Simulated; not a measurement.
Crystal: CuCl2.

```
Cu Cl
1.0
    -2.25486    2.25486    6.85990
     2.25486   -2.25486    6.85990
     2.25486    2.25486   -6.85990
Cu Cl
1 2
Direct
  0.00000 0.00000 0.00000
  0.00000 0.50000 0.50000
  0.50000 0.00000 0.50000
```

Measurements of this composition are mostly on another form, of space group No. 12.

* Program: an electronic-structure code
* Task: relaxation of cell and atoms
* Functional: r2SCAN
* Potentials or basis: built-in PAW
* Cutoff: 500 eV (not typed: the program's choice for these potentials)
* k mesh: 8 × 8 × 8
* Occupations: fermi-dirac, width 0.05 eV
* Spin: no spin polarisation
* Hubbard terms: Cu d U = 3 eV

At the start: volume 46.50 Å³/atom.

Question: Where does the relaxation end?

Answer: It ends after 15 steps and the volume is 25.73 Å³/atom (-44.7 %); space group I4/mmm (No. 139, to 0.05 Å).

The path:
```
step  energy change (eV)  largest force (eV/Å)  volume (Å³)
   1              0.0000                0.0000       139.51
   2             -0.0002                0.0000       139.23
   3             -0.0003                0.0000       138.87
   4             -0.0004                0.0000       138.82
   5             -0.0015                0.0000       131.93
   6             -0.0030                0.0000       125.13
   7             -0.0053                0.0000       118.42
   8             -0.0092                0.0000       111.69
   9             -0.0157                0.0000       104.95
  10             -0.0264                0.0000        98.06
  11             -0.0424                0.0000        91.23
  12             -0.0627                0.0000        84.42
  13             -0.0776                0.0000        77.62
  14             -0.0778                0.0000        77.19
  15             -0.0757                0.0000        77.19
```

Final structure:
```cif
data_structure
_symmetry_space_group_name_H-M 'P 1'
_symmetry_Int_Tables_number 1
_cell_length_a 4.9625
_cell_length_b 4.9625
_cell_length_c 4.9625
_cell_angle_alpha 126.032
_cell_angle_beta 126.032
_cell_angle_gamma 79.836
_cell_volume 77.19
loop_
_atom_site_label
_atom_site_type_symbol
_atom_site_fract_x
_atom_site_fract_y
_atom_site_fract_z
_atom_site_occupancy
Cu1 Cu 0.00000 0.00000 0.00000 1
Cl1 Cl 0.00000 0.50000 0.50000 1
Cl2 Cl 0.50000 0.00000 0.50000 1
```

Caveat: the volume moved by over 15 %; the plane-wave basis is chosen anew once the cell has moved, so the energies of steps on either side of that aren't comparable; an odd number of electrons without spin polarisation forces a metal; a magnetic or distorted state may lie lower; the run has no spin polarisation; U without spin polarisation on a metal has little footing; the PAW data sets come from PBE, with cores solved anew for the run's functional, which leaves a small shift of forces and pressure.

Cost: a run of the r2SCAN+U cell relaxation behind this (3 atoms in its input) needed 8.2 min of wall time on 2 threads of AMD EPYC 7R43 (Zen 3), with a peak memory of 1 GiB. The command was `dft run input.yaml --threads 2 --pin off --max-ram 5632MiB --backend cpu --events-out ev --progress --plain --runs-dir out`. The host was shared, so the time is rough. The program was a development build.
